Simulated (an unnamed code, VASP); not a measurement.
## GaSb: VASP beside the unnamed code

Wanted: the spread between two codes on one cell, functional and k mesh. The cell is taken from a series of runs on this material, whose earlier steps may have relaxed, scaled, displaced or heated it; both programs get it as it stands.

Main program and level: unnamed code; plane waves, with VASP 6.6.1 beside it; PBEsol.

## (1) Starting point

The structure is tetragonal, space group I-4m2 (No. 119). Conventional cell: a = 4.380 Å, b = 4.380 Å, c = 5.867 Å, α = 90.00°, β = 90.00°, γ = 90.00°. Ga has 4 Sb at 2.64 Å nearest. Sb has 4 Ga at 2.64 Å nearest. Farther neighbours are not listed.

Structure file:

```
Ga Sb
1.0
     0.00000    3.09701    2.93354
     3.09701    0.00000    2.93354
     3.09701    3.09701    0.00000
Ga Sb
1 1
Direct
  0.00000 0.00000 0.00000
  0.75000 0.75000 0.75000
```

## (2) VASP: zone-centre phonons, PBEsol

Second derivatives magnify differences that forces hide, and they need a tight electronic threshold.

Lines of VASP's logs that name or quote its potential files are left out.

File INCAR:

```
SYSTEM = GaSb
PREC = Accurate
ENCUT = 500
EDIFF = 1E-08
NELM = 120
ISMEAR = 1
SIGMA = 0.2
LREAL = .FALSE.
ALGO = Normal
GGA = PS
NBANDS = 15
LORBIT = 11
LWAVE = .FALSE.
LCHARG = .FALSE.
ISIF = 2
IBRION = 8
LASPH = .TRUE.
GGA_COMPAT = .FALSE.
EFERMI = MIDGAP
KPAR = 2
```

File POSCAR:

```
GaSb
1.0
    0.0000000000      3.0970112671      2.9335375928
    3.0970112671      0.0000000000      2.9335375928
    3.0970112671      3.0970112671      0.0000000000
Ga Sb
1 1
Direct
    0.0000000000      0.0000000000      0.0000000000
    0.7500000000      0.7500000000      0.7500000000
```

File KPOINTS:

```
Automatic mesh
0
Gamma
12 12 12
0 0 0
```

Potentials, in the order of the species: Ga_d and Sb (PBE family, release 64).

The run is started by

```
mpirun -np 2 vasp_std
```

Numbers of over 12 decimals in the logs are rounded to 6 here.

The log of the run:

```text
[banner, memory and clock lines left out]
running    2 mpi-ranks, on    1 nodes
 distrk:  each k-point on    1 cores,    2 groups
 distr:  one band on    1 cores,    1 groups

 POSCAR found type information on POSCAR GaSb
 POSCAR found :  2 types and       2 ions
|                                                                             |
|               ----> ADVICE to this user running VASP <----                  |
|                                                                             |
|     You enforced a specific xc type in the INCAR file but a different       |
|     [... a line on the potential file left out ...]
|     I HOPE YOU KNOW WHAT YOU ARE DOING!                                     |
|                                                                             |

 LDA part: xc-table for (Slater+PW92), standard interpolation
 POSCAR, INCAR and KPOINTS ok, starting setup
 FFT: planning ... GRIDC
 FFT: planning ... GRID_SOFT
 FFT: planning ... GRID
 WAVECAR not read
 entering main loop
       N       E                     dE             d eps       ncg     rms          rms(c)
DAV:   1     0.807436173105E+02    0.80744E+02   -0.85475E+03  4914   0.145E+03
DAV:   2    -0.207601238707E+01   -0.82820E+02   -0.79915E+02  5590   0.303E+02
DAV:   3    -0.813261614619E+01   -0.60566E+01   -0.60313E+01  5933   0.673E+01
DAV:   4    -0.823906562538E+01   -0.10645E+00   -0.10643E+00  5976   0.101E+01
DAV:   5    -0.824168582663E+01   -0.26202E-02   -0.26202E-02  6292   0.139E+00    0.319E+00
DAV:   6    -0.816512768620E+01    0.76558E-01   -0.88645E-02  6470   0.531E+00    0.187E+00
DAV:   7    -0.813810601041E+01    0.27022E-01   -0.46459E-02  6143   0.203E+00    0.367E-01
DAV:   8    -0.813813352256E+01   -0.27512E-04   -0.49884E-03  6423   0.895E-01    0.105E-01
DAV:   9    -0.813840247647E+01   -0.26895E-03   -0.45154E-04  5583   0.175E-01    0.386E-02
DAV:  10    -0.813839498724E+01    0.74892E-05   -0.19913E-05  6470   0.400E-02    0.108E-02
DAV:  11    -0.813840417605E+01   -0.91888E-05   -0.12024E-05  5611   0.250E-02    0.457E-03
DAV:  12    -0.813840425713E+01   -0.81078E-07   -0.43638E-07  6416   0.660E-03    0.835E-04
DAV:  13    -0.813840423881E+01    0.18325E-07   -0.44691E-08  5668   0.140E-03    0.512E-04
DAV:  14    -0.813840428051E+01   -0.41700E-07   -0.39254E-09  4965   0.857E-04    0.705E-05
DAV:  15    -0.813840428844E+01   -0.79317E-08   -0.70243E-10  3271   0.343E-04
   1 F= -.81384043E+01 E0= -.81385744E+01  d E =0.510249E-03
 Linear response reoptimize wavefunctions to high precision
DAV:   1    -0.813840428455E+01    0.38931E-08   -0.15888E-10  3698   0.161E-04
DAV:   2    -0.813840428456E+01   -0.16826E-10   -0.44050E-11  2970   0.687E-05
 Linear response DOF=           4
 Linear response progress:
  Degree of freedom:   1/  4
       N       E                     dE             d eps       ncg     rms          rms(c)
RMM:   1    -0.166156351620E+00   -0.16616E+00    0.62796E-02 17813   0.803E+00
RMM:   2    -0.164917627921E+00    0.12387E-02   -0.27818E-02 26973   0.136E+00    0.389E-02
RMM:   3    -0.164993493623E+00   -0.75866E-04   -0.32170E-03 28278   0.410E-01    0.272E-02
RMM:   4    -0.164874287672E+00    0.11921E-03   -0.12816E-03 30518   0.183E-01    0.125E-02
RMM:   5    -0.164863364742E+00    0.10923E-04   -0.63717E-05 29629   0.503E-02    0.435E-03
RMM:   6    -0.164871315010E+00   -0.79503E-05   -0.98484E-06 29778   0.206E-02    0.410E-04
RMM:   7    -0.164870395686E+00    0.91932E-06   -0.21516E-06 29169   0.873E-03    0.412E-04
RMM:   8    -0.164872374518E+00   -0.19788E-05   -0.49994E-07 29390   0.401E-03    0.994E-05
RMM:   9    -0.164873560143E+00   -0.11856E-05   -0.13662E-07 29529   0.184E-03    0.407E-05
RMM:  10    -0.164874032874E+00   -0.47273E-06   -0.32871E-08 29651   0.893E-04    0.139E-05
RMM:  11    -0.164873896272E+00    0.13660E-06   -0.15956E-08 29269   0.433E-04    0.137E-05
RMM:  12    -0.164873988783E+00   -0.92511E-07    0.14654E-09 29689   0.216E-04    0.522E-06
RMM:  13    -0.164874044552E+00   -0.55769E-07   -0.37072E-09 29689   0.111E-04    0.105E-06
RMM:  14    -0.164874028024E+00    0.16528E-07   -0.24872E-09 29029   0.592E-05    0.293E-06
RMM:  15    -0.164874058214E+00   -0.30190E-07   -0.13314E-09 29151   0.341E-05    0.664E-07
RMM:  16    -0.164874047249E+00    0.10965E-07   -0.19883E-09 25810   0.211E-05    0.156E-06
RMM:  17    -0.164874055838E+00   -0.85884E-08   -0.28741E-09 24355   0.145E-05    0.585E-07
 first order change of Fermi-energy   0.48021E-05
 force on displaced ion       1 direction 1 :  -8.195   0.000  -0.000
 Linear response progress:
  Degree of freedom:   2/  4
       N       E                     dE             d eps       ncg     rms          rms(c)
RMM:   1    -0.165680430996E+00   -0.16568E+00    0.86172E-02 10452   0.814E+00
RMM:   2    -0.164718621611E+00    0.96181E-03   -0.27330E-02 15668   0.133E+00    0.392E-02
RMM:   3    -0.164721586549E+00   -0.29649E-05   -0.35853E-03 16257   0.433E-01    0.259E-02
RMM:   4    -0.164619534507E+00    0.10205E-03   -0.18389E-03 17759   0.209E-01    0.126E-02
RMM:   5    -0.164621089973E+00   -0.15555E-05   -0.74130E-05 17291   0.527E-02    0.490E-03
RMM:   6    -0.164629458882E+00   -0.83689E-05   -0.12974E-05 17360   0.220E-02    0.634E-04
RMM:   7    -0.164620491424E+00    0.89675E-05   -0.30130E-06 17036   0.962E-03    0.627E-04
RMM:   8    -0.164623037146E+00   -0.25457E-05   -0.66700E-07 17173   0.435E-03    0.205E-04
RMM:   9    -0.164624817464E+00   -0.17803E-05   -0.15601E-07 16868   0.199E-03    0.987E-05
RMM:  10    -0.164625933397E+00   -0.11159E-05   -0.36904E-08 17417   0.101E-03    0.254E-05
RMM:  11    -0.164625925106E+00    0.82909E-08   -0.12111E-08 17206   0.483E-04    0.138E-05
 first order change of Fermi-energy   0.17053E-03
 force on displaced ion       1 direction 3 :   0.000   0.000  -8.081
 Linear response progress:
  Degree of freedom:   3/  4
       N       E                     dE             d eps       ncg     rms          rms(c)
RMM:   1    -0.285990776557E-01   -0.28599E-01    0.40532E-03 28729   0.138E+00
RMM:   2    -0.256439571585E-01    0.29551E-02   -0.35616E-03 26076   0.393E-01    0.674E-02
RMM:   3    -0.256103889897E-01    0.33568E-04   -0.19660E-04 28809   0.103E-01    0.366E-02
RMM:   4    -0.256731261703E-01   -0.62737E-04   -0.39887E-05 28913   0.446E-02    0.439E-03
RMM:   5    -0.256837126433E-01   -0.10586E-04   -0.57561E-06 30093   0.154E-02    0.281E-03
RMM:   6    -0.256757092228E-01    0.80034E-05   -0.94099E-07 28292   0.527E-03    0.561E-04
RMM:   7    -0.256751732341E-01    0.53599E-06   -0.78515E-08 30207   0.161E-03    0.243E-04
RMM:   8    -0.256747997272E-01    0.37351E-06   -0.17378E-08 28407   0.549E-04    0.627E-05
RMM:   9    -0.256747596474E-01    0.40080E-07   -0.50762E-10 29779   0.206E-04    0.181E-05
RMM:  10    -0.256747561774E-01    0.34700E-08   -0.10271E-09 28540   0.794E-05    0.584E-06
 first order change of Fermi-energy   0.70492E-04
 force on displaced ion       2 direction 1 :  -8.214  -0.000   0.000
 Linear response progress:
  Degree of freedom:   4/  4
       N       E                     dE             d eps       ncg     rms          rms(c)
RMM:   1    -0.278895846831E-01   -0.27890E-01    0.77367E-03 16766   0.136E+00
RMM:   2    -0.256614717312E-01    0.22281E-02   -0.35783E-03 15345   0.371E-01    0.644E-02
RMM:   3    -0.255758815783E-01    0.85590E-04   -0.21250E-04 16744   0.102E-01    0.351E-02
RMM:   4    -0.256093854766E-01   -0.33504E-04   -0.43369E-05 16785   0.446E-02    0.453E-03
RMM:   5    -0.256192543351E-01   -0.98689E-05   -0.59595E-06 17690   0.157E-02    0.277E-03
RMM:   6    -0.256144079666E-01    0.48464E-05   -0.91267E-07 16833   0.521E-03    0.103E-03
RMM:   7    -0.256127099644E-01    0.16980E-05   -0.91221E-08 17295   0.172E-03    0.289E-04
RMM:   8    -0.256117469075E-01    0.96306E-06   -0.14318E-08 17125   0.580E-04    0.609E-05
RMM:   9    -0.256116380565E-01    0.10885E-06   -0.19677E-09 17064   0.204E-04    0.147E-05
RMM:  10    -0.256116619359E-01   -0.23879E-07   -0.44639E-10 16628   0.778E-05    0.343E-06
RMM:  11    -0.256116662397E-01   -0.43037E-08    0.30996E-10 17046   0.272E-05    0.330E-06
 first order change of Fermi-energy   0.60244E-03
 force on displaced ion       2 direction 3 :   0.000   0.000  -8.120
 Linear response finished
```

OUTCAR, selected parts (step 2):

```text
ion  position               nearest neighbor table
   1  0.000  0.000  0.000-   2 2.64   2 2.64   2 2.64   2 2.64
   2  0.750  0.750  0.750-   1 2.64   1 2.64   1 2.64   1 2.64

  LATTYP: Found a body centered tetragonal cell.
 ALAT       =     4.3798353368
 C/A-ratio  =     1.3395652426

 Subroutine GETGRP returns: Found  8 space group operations
 (whereof  8 operations were pure point group operations)

The static configuration has the point symmetry D_2d.

 Found    163 irreducible k-points:

   k-points           NKPTS =    163   k-points in BZ     NKDIM =    163   number of bands    NBANDS=     15

   dimension x,y,z NGX =    32 NGY =   32 NGZ =   32
   dimension x,y,z NGXF=    64 NGYF=   64 NGZF=   64

   ENCUT  =  500.0 eV  36.75 Ry    6.06 a.u.   7.78  7.78  7.99*2*pi/ulx,y,z

   NELECT =      18.0000    total number of electrons

 k-points in reciprocal lattice and weights: Automatic mesh
   0.00000000  0.00000000  0.00000000       0.001
   0.08333333  0.00000000  0.00000000       0.005
   0.16666667  0.00000000  0.00000000       0.005
   0.25000000  0.00000000  0.00000000       0.005
   0.33333333  0.00000000  0.00000000       0.005
   0.41666667  0.00000000  0.00000000       0.005
   0.50000000  0.00000000  0.00000000       0.002
   0.08333333  0.08333333  0.00000000       0.001
   0.16666667  0.08333333  0.00000000       0.005
[...]
-0.33333333  0.16666667  0.50000000       0.002
  -0.25000000  0.25000000  0.50000000       0.001

 average (electrostatic) potential at core
       1 -65.4000       2 -87.3314

  Total        0.0305692      0.0305692      0.7840794      0.0000000      0.0000000      0.0000000
  in kB        0.8703358      0.8703358     22.3235581      0.0000000      0.0000000      0.0000000
  external PRESSURE =       8.0214099 kB  Pullay stress =       0.0000000 kB

  energy-cutoff  :      500.00
  volume of cell :       56.27
      direct lattice vectors                 reciprocal lattice vectors
     0.000000000  3.097011267  2.933537593    -0.161445974  0.161445974  0.170442677
     3.097011267  0.000000000  2.933537593     0.161445974 -0.161445974  0.170442677
     3.097011267  3.097011267  0.000000000     0.161445974  0.161445974 -0.170442677

 POSITION                                       TOTAL-FORCE (eV/Angst)
 -----------------------------------------------------------------------------------
      0.00000      0.00000      0.00000         0.000000      0.000000      0.000000
      4.64552      4.64552      4.40031        -0.000000     -0.000000     -0.000000
 -----------------------------------------------------------------------------------
    total drift:                               -0.000001     -0.000001      0.000000

 Eigenvectors and eigenvalues of the dynamical matrix
 ----------------------------------------------------

   1 f  =    6.724064 THz    42.248542 2PiTHz  224.290641 cm-1    27.808483 meV
             X         Y         Z           dx          dy          dz
      0.000000  0.000000  0.000000     0.000000    0.797076    0.000000
      4.645517  4.645517  4.400306     0.000000   -0.603878    0.000000

   2 f  =    6.724064 THz    42.248542 2PiTHz  224.290641 cm-1    27.808483 meV
             X         Y         Z           dx          dy          dz
      0.000000  0.000000  0.000000    -0.797076    0.000000    0.000000
      4.645517  4.645517  4.400306     0.603878   -0.000000    0.000000

   3 f  =    6.680336 THz    41.973789 2PiTHz  222.832024 cm-1    27.627637 meV
             X         Y         Z           dx          dy          dz
      0.000000  0.000000  0.000000     0.000000    0.000000    0.796699
      4.645517  4.645517  4.400306     0.000000    0.000000   -0.604377

   4 f/i=    0.003695 THz     0.023217 2PiTHz    0.123256 cm-1     0.015282 meV
             X         Y         Z           dx          dy          dz
      0.000000  0.000000  0.000000     0.547457   -0.254872    0.000000
      4.645517  4.645517  4.400306     0.722604   -0.336413    0.000000

   5 f/i=    0.003695 THz     0.023217 2PiTHz    0.123256 cm-1     0.015282 meV
             X         Y         Z           dx          dy          dz
      0.000000  0.000000  0.000000    -0.254872   -0.547457    0.000000
      4.645517  4.645517  4.400306    -0.336413   -0.722604    0.000000

   6 f/i=    0.007850 THz     0.049324 2PiTHz    0.261853 cm-1     0.032466 meV
             X         Y         Z           dx          dy          dz
      0.000000  0.000000  0.000000     0.000000    0.000000   -0.604377
      4.645517  4.645517  4.400306     0.000000    0.000000   -0.796699

 ELASTIC MODULI CONTR FROM IONIC RELAXATION (kBar)
 Direction    XX          YY          ZZ          XY          YZ          ZX
 --------------------------------------------------------------------------------
 XX           0.0000      0.0000      0.0000      0.0000      0.0000      0.0000
 YY           0.0000      0.0000      0.0000      0.0000      0.0000      0.0000
 ZZ           0.0000      0.0000      0.0000      0.0000      0.0000      0.0000
 XY           0.0000      0.0000      0.0000   -191.8273      0.0000      0.0000
 YZ           0.0000      0.0000      0.0000      0.0000   -188.7655      0.0000
 ZX           0.0000      0.0000      0.0000      0.0000      0.0000   -164.8462
 --------------------------------------------------------------------------------
```

The gap is under twice the smearing width, so the edge states are partly filled and the run can't tell a small gap from a semimetal. Methfessel-Paxton smearing is not meant for a cell with a gap.

(Continued in part 2 of 2.)

[Lines on the potential files, build, host, timing and source positions are cut from VASP's logs without a mark.]

[Logs are printed without paths, hosts, clocks, repeated set-up lines and the standing remarks that a program may print on its own settings, such as how far it seeks lower states.]

[Hosts, paths, dates, database ids (printed as entryN), source tags and the programs' standing remarks are cut or masked in the printed files.]

[VASP runs that did not converge can be left out without a line of their own.]
